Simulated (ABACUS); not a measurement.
# Pd (Fm-3m) in ABACUS: further runs

The runs below take Pd through single point, with TASK, SCAN, BLYP.

Program: ABACUS 3.10.1. These are calculated values, not measurements. Logs are shortened: lines on timing, memory, paths and dates and some standing lists are left out, and cuts for length are marked.

## 1. The crystal as given

The structure is cubic, space group Fm-3m (No. 225). Conventional cell: a = 3.893 Å, b = 3.893 Å, c = 3.893 Å, α = 90.00°, β = 90.00°, γ = 90.00°. Pd (site symmetry m-3m) is surrounded by 12 Pd at 2.75 Å.

## 2. Single point, TASK

Input file INPUT:

```
INPUT_PARAMETERS
suffix              Pd
calculation         scf
basis_type          pw
pseudo_dir          ./
symmetry            1
dft_functional      MGGA_X_TASK+LDA_C_PW
ecutwfc             95
pseudo_rcut         10
nspin               1
nbands              19
ks_solver           dav
smearing_method     fd
smearing_sigma      0.00367493
scf_thr             1e-08
scf_nmax            100
mixing_type         broyden
mixing_beta         0.7
cal_force           1
cal_stress          1
mixing_tau          1
out_chg             1
kpar                4
```

Input file STRU:

```
ATOMIC_SPECIES
Pd 106.4200 Pd_ONCV_PBE-1.2.upf

LATTICE_CONSTANT
1.8897261246

LATTICE_VECTORS
0.0000000000 1.9465000000 1.9465000000
1.9465000000 0.0000000000 1.9465000000
1.9465000000 1.9465000000 0.0000000000

ATOMIC_POSITIONS
Direct

Pd
0.0
1
0.0000000000 0.0000000000 0.0000000000 1 1 1
```

Input file KPT:

```
K_POINTS
0
Gamma
8 8 8 0 0 0
```

Potentials or basis: SG15 ONCV 1.2 PBE, plane waves.

On the command line:

```
> OMP_NUM_THREADS=1 mpirun -np 4 abacus > log
```

running log:

```text
ABACUS v3.10.1

               Atomic-orbital Based Ab-initio Computation at UStc

 ------------------------------------------------------------------------------------

 READING GENERAL INFORMATION
                           global_out_dir = OUT.Pd/
                           global_in_card = INPUT
                               pseudo_dir = ./
                              orbital_dir =
                                    DSIZE = 4
                                    GSIZE = 1

 READING UNITCELL INFORMATION
                                    ntype = 1
                  lattice constant (Bohr) = 1.88973
              lattice constant (Angstrom) = 1

 READING ATOM TYPE 1
                               atom label = Pd
                      L=0, number of zeta = 1
                      L=1, number of zeta = 1
                      L=2, number of zeta = 1
             number of atom for this type = 1

                        TOTAL ATOM NUMBER = 1
DIRECT COORDINATES
    atom                   x                   y                   z     mag                  vx                  vy                  vz
taud_Pd1            0.0000000000        0.0000000000        0.0000000000  0.0000        0.0000000000        0.0000000000        0.0000000000

                          Volume (Bohr^3) = 99.5382
                             Volume (A^3) = 14.75

 Lattice vectors: (Cartesian coordinate: in unit of a_0)
                   +0             +1.9465             +1.9465
              +1.9465                  +0             +1.9465
              +1.9465             +1.9465                  +0
 Reciprocal vectors: (Cartesian coordinate: in unit of 2 pi/a_0)
            -0.256871           +0.256871           +0.256871
            +0.256871           -0.256871           +0.256871
            +0.256871           +0.256871           -0.256871
 The esolver type has been set to : ksdft_pw

                PAO radial cut off (Bohr) = 10

 Read in pseudopotential file is Pd_ONCV_PBE-1.2.upf
                     pseudopotential type = NC
          exchange-correlation functional = PBE
                 nonlocal core correction = 0
                        valence electrons = 18
                                     lmax = 2
                           number of zeta = 0
                     number of projectors = 6
                           L of projector = 0
                           L of projector = 0
                           L of projector = 1
                           L of projector = 1
                           L of projector = 2
                           L of projector = 2
 XC functional updated to : MGGA_X_TASK+LDA_C_PW
          exchange-correlation functional = MGGA_X_TASK+LDA_C_PW
     initial pseudo atomic orbital number = 0

 SETUP THE ELECTRONS NUMBER
            electron number of element Pd = 18
      total electron number of element Pd = 18
            AUTOSET number of electrons:  = 18
                           occupied bands = 9
                                   NBANDS = 19
                                   NLOCAL = 9

%%%%%%%%%%%%%%%%%%%%%%%%%%%%%%%%%%%%%%%%%%%%%%%%%%%%%%%%%%%%%%%%%%%%%%%%%%%%%%%%%%%%%%%%%%%%%%%%%%%%%%%%%%
 Warning: the number of valence electrons in pseudopotential > 10 for Pd: [Kr] 4d10
 Pseudopotentials with additional electrons can yield (more) accurate outcomes, but may be less efficient.
 If you're confident that your chosen pseudopotential is appropriate, you can safely ignore this warning.
%%%%%%%%%%%%%%%%%%%%%%%%%%%%%%%%%%%%%%%%%%%%%%%%%%%%%%%%%%%%%%%%%%%%%%%%%%%%%%%%%%%%%%%%%%%%%%%%%%%%%%%%%%

 SETUP THE PLANE WAVE BASIS
 energy cutoff for charge/potential (unit:Ry) = 380
            fft grid for charge/potential = [ 36, 36, 36 ]
                        fft grid division = [ 1, 1, 1 ]
        big fft grid for charge/potential = [ 36, 36, 36 ]
                                     nbxx = 46656
                                     nrxx = 46656

 SETUP PLANE WAVES FOR CHARGE/POTENTIAL
                    number of plane waves = 12387
                         number of sticks = 703

 PARALLEL PW FOR CHARGE/POTENTIAL
     PROC   COLUMNS(POT)             PW
        1            703          12387
 --------------- sum -------------------
        1            703          12387
                            number of |g| = 175
                                  max |g| = 34.3111
                                  min |g| = 0

----------- Double Check Mixing Parameters Begin ------------
mixing_type: broyden
mixing_beta: 0.7
mixing_gg0: 1
mixing_gg0_min: 0.1
mixing_ndim: 8
----------- Double Check Mixing Parameters End ------------

 LATTICE VECTORS: (CARTESIAN COORDINATE: IN UNIT OF A0)
                   +0             +1.9465             +1.9465
              +1.9465                  +0             +1.9465
              +1.9465             +1.9465                  +0
                       right hand lattice = 1
                                   NORM_A = 2.75277
                                   NORM_B = 2.75277
                                   NORM_C = 2.75277
                           ALPHA (DEGREE) = 60
                           BETA  (DEGREE) = 60
                           GAMMA (DEGREE) = 60

 The lattice vectors have been changed (STRU_SIMPLE.cif)

(for optimal symmetric configuration:)
                             BRAVAIS TYPE = 3
                     BRAVAIS LATTICE NAME = 03. Cubic F (face-centered)
                                    ibrav = 3
                                    IBRAV = 3
                                  BRAVAIS = FACE CENTERED CUBIC
                       LATTICE CONSTANT A = 3.893
Original cell was already a primitive cell.
                        ROTATION MATRICES = 48
              PURE POINT GROUP OPERATIONS = 48
                   SPACE GROUP OPERATIONS = 48
                              POINT GROUP = O_h
               POINT GROUP IN SPACE GROUP = O_h

 SETUP K-POINTS
                                    nspin = 1
                   Input type of k points = Monkhorst-Pack(Gamma)
                                   nkstot = 512
                       right hand lattice = 1
(for reciprocal lattice: )
                             BRAVAIS TYPE = 2
                     BRAVAIS LATTICE NAME = 02. Cubic I (body-centered)
                                    ibrav = 2
                       right hand lattice = 1
(for k-lattice: )
                             BRAVAIS TYPE = 2
                     BRAVAIS LATTICE NAME = 02. Cubic I (body-centered)
                                    ibrav = 2
                       right hand lattice = 1
                        ROTATION MATRICES = 48
                               nkstot_ibz = 29
K-POINTS REDUCTION ACCORDING TO SYMMETRY
     IBZ    DIRECT_X    DIRECT_Y    DIRECT_Z  WEIGHT  ibz2bz
       1  0.00000000  0.00000000  0.00000000  0.0020       0
       2  0.12500000  0.12500000  0.12500000  0.0156       1
       3  0.25000000  0.25000000  0.25000000  0.0156       2
       4  0.37500000  0.37500000  0.37500000  0.0156       3
       5  0.50000000  0.50000000  0.50000000  0.0078       4
       6  0.12500000  0.12500000  0.00000000  0.0117       9
[... 21 lines left out ...]
      28 -0.12500000  0.50000000  0.37500000  0.0234     101
      29  0.50000000  0.25000000 -0.25000000  0.0117     166

                               nkstot now = 29
[... K-POINTS DIRECT COORDINATES: 29 rows ...]

           k-point number in this process = 8
       minimum distributed K point number = 7
[... stars of the k points ...]

[... K-POINTS CARTESIAN COORDINATES: 8 rows ...]

[... K-POINTS DIRECT COORDINATES: 8 rows ...]

 SETUP PLANE WAVES FOR WAVE FUNCTIONS
     energy cutoff for wavefunc (unit:Ry) = 95
              fft grid for wave functions = [ 36, 36, 36 ]
                    number of plane waves = 1917
                         number of sticks = 199

 PARALLEL PW FOR WAVE FUNCTIONS
     PROC   COLUMNS(POT)             PW
        1            199           1917
 --------------- sum -------------------
        1            199           1917

 SETUP NONLOCAL PSEUDOPOTENTIALS IN PLANE WAVE BASIS
 Pd non-local projectors:
 projector 1 L=0
 projector 2 L=0
 projector 3 L=1
 projector 4 L=1
 projector 5 L=2
 projector 6 L=2
      TOTAL NUMBER OF NONLOCAL PROJECTORS = 18

 Init Non-Local PseudoPotential table :
 Init Non-Local-Pseudopotential done.

                                     npwx = 1563

 -------------------------------------------
 SELF-CONSISTENT
 -------------------------------------------
                                 init_chg = atomic

 PW ALGORITHM --------------- ION=   1  ELEC=   1--------------------------------
 Notice: Threshold on eigenvalues was too large.
 hsover_error=0.18 > DRHO=0.0810514
 Origin diag ethr = 0.01
 New diag ethr = 0.000450285

 Density error is 0.0724923774137
                          Error Threshold = 0.00045028531136
----------------------------------------------------------
     Energy           Rydberg                 eV
----------------------------------------------------------
 E_KohnSham     -250.7746546588      -3411.9642173426
 E_Harris       -253.5887936106      -3450.2525420498
 E_Fermi        1.7642917544         24.0044207936
----------------------------------------------------------

 PW ALGORITHM --------------- ION=   1  ELEC=   2--------------------------------

 Density error is 0.0357384905973
                          Error Threshold = 0.000402735430076
----------------------------------------------------------
     Energy           Rydberg                 eV
----------------------------------------------------------
 E_KohnSham     -251.0241254329      -3415.3584413540
 E_Harris       -248.2883639368      -3378.1364966381
 E_Fermi        1.7196424466         23.3969357959
----------------------------------------------------------
[... 51 lines left out ...]
 Density error is 4.77623139527e-08
                          Error Threshold = 1.17736935843e-08
----------------------------------------------------------
     Energy           Rydberg                 eV
----------------------------------------------------------
 E_KohnSham     -251.1843038814      -3417.5377809506
 E_Harris       -251.1816981663      -3417.5023283773
 E_Fermi        1.7489079218         23.7951130131
----------------------------------------------------------

 PW ALGORITHM --------------- ION=   1  ELEC=   8--------------------------------

 Density error is 1.7363757837e-09
                          Error Threshold = 2.65346188626e-10
----------------------------------------------------------
     Energy           Rydberg                 eV
----------------------------------------------------------
 E_KohnSham     -251.1842669781      -3417.5372788551
 E_KS(sigma->0) -251.1836468709      -3417.5288418638
 E_Harris       -251.1846773352      -3417.5428620505
 E_band         -8.8041722746        -119.7869091076
 E_one_elec     -74.7487041565       -1017.0082946441
 E_Hartree      48.0152664003        653.2812140319
 E_xc           -22.5255545787       -306.4758928809
 E_Ewald        -201.9240344288      -2747.3174313795
 E_entropy(-TS) -0.0012402144        -0.0168739826
 E_descf        0.0000000000         0.0000000000
 E_exx          0.0000000000         0.0000000000
 E_Fermi        1.7489692049         23.7959468127
----------------------------------------------------------

 charge density convergence is achieved
 final etot is -3417.5372789 eV
 EFERMI = 23.795946813 eV

 STATE ENERGY(eV) AND OCCUPATIONS    NSPIN == 1
 1/8 kpoint (Cartesian) = 0.0000 0.0000 0.0000 (1471 pws)
       1       -68.7801     0.00390625
       2       -31.0073     0.00390625
       3       -31.0073     0.00390625
       4       -31.0073     0.00390625
       5        14.6961     0.00390625
       6        20.3162     0.00390625
[... 11 lines left out ...]
      18        60.4616        0.00000
      19        65.7575        0.00000
[... 85 lines left out ...]
 6/8 kpoint (Cartesian) = 0.0000 0.0000 0.064218 (1531 pws)
       1       -68.7633      0.0234375
       2       -31.0972      0.0234375
       3       -31.0409      0.0234375
       4       -31.0409      0.0234375
       5        15.6096      0.0234375
       6        19.8368      0.0234375
[... 11 lines left out ...]
      18        61.2451        0.00000
      19        61.3325        0.00000

[... levels at 2 further k points ...]

------------------------------------------------------------------------------------------
 TOTAL-FORCE (eV/Angstrom)
------------------------------------------------------------------------------------------
                       Pd1         0.0000000000         0.0000000000         0.0000000000
------------------------------------------------------------------------------------------

----------------------------------------------------------------
 TOTAL-STRESS (KBAR)
----------------------------------------------------------------
      5051.0960507181         0.0000000000        -0.0000000000
         0.0000000000      5051.0960507181        -0.0000000000
         0.0000000000        -0.0000000000      5051.0960507181
----------------------------------------------------------------
 TOTAL-PRESSURE: 5051.096051 KBAR

 --------------------------------------------
 !FINAL_ETOT_IS -3417.5372788551317171 eV
 --------------------------------------------
```

Wall time 26 s (4 MPI ranks of Intel Xeon Platinum 8488C (Sapphire Rapids), shared host); peak memory 0.28 GiB.

What came out:

```
Free energy            : -3417.5373 eV
Pressure               : 505.1 GPa
Band gap on the k mesh : none (metal or under the smearing width)
```

Levels at points of the mesh, in eV from the Fermi level:
```csv
k point,band 7,band 8,band 9,band 10,band 11,band 12
"(0.00, 0.00, 0.00)",-3.48,-3.48,-1.61,-1.61,20.51,26.13
"(0.50, 0.50, 0.50)",-3.61,-0.12,-0.12,1.23,8.16,19.70
"(0.50, 0.50, 0.00)",-0.20,0.30,0.30,4.12,12.18,15.86
```

Caveat: the pressure on the cell as given is tens of GPa; the potentials were made for another functional, which shifts forces and pressure.

(Continued in part 2 of 3.)
